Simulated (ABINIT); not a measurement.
Runs of ABINIT 10.8.3 (patched build) on GaP. The structure is hexagonal, space group P6_3mc (No. 186). The conventional cell has a = 3.842 Å, b = 3.842 Å, c = 6.333 Å, α = 90.00°, β = 90.00°, γ = 120.00°. Around Ga (site symmetry 3m) lie 4 P at 2.36 to 2.37 Å. P (site symmetry 3m) has 4 Ga at 2.36 to 2.37 Å as nearest neighbours. Measurements of this composition are mostly on another form, of space group No. 216.

| task | level | k mesh | mesh quality | gap on the mesh (eV) | pressure (GPa) | largest force (eV/Å) |
| --- | --- | --- | --- | --- | --- | --- |
| single point | PBEsol | 6 × 6 × 3 | not flagged | (c) | -0.4 | - |
| single point | PBE | 3 × 3 × 2 | coarse | 1.32 | 3.4 | 0.04 |
| single point | PBE | 5 × 5 × 2 | coarse | (b) | 2.6 | - |
| single point | PBE | 6 × 6 × 3 | not flagged | (a) | 2.6 | 0.01 |
| band structure | HCTH407 | 8 × 8 × 4 | not flagged | 1.68 | 2.9 | - |

Alike in all rows: potentials or basis JTH PAW PBE v2.0; no spin polarisation; cell as given; cutoff (eV) 544; smearing fermi-dirac 0.05 eV.

Estimate the missing entries.

(a) 1.37; (b) 1.36; (c) 1.27.

Caveats: some runs use coarse meshes; an odd mesh through Γ misses points on the zone boundary, where band edges often lie (some runs); the PAW data sets were made with another functional, which shifts forces and pressure a little (some runs).

A k mesh can miss the band edges, and the runs leave out spin-orbit coupling on Ga.

Wall-clock times with 4 atoms in the input: PBE single point (3 runs), 9.8 to 18 s each; PBEsol single point, 24 s; HCTH407 band structure, 90 s. They ran on one thread of AMD EPYC 9R14 (Zen 4). Launch command: `abinit run.abi > log 2>&1`. This isn't a like-for-like benchmark. The hosts were shared, so the times are rough.
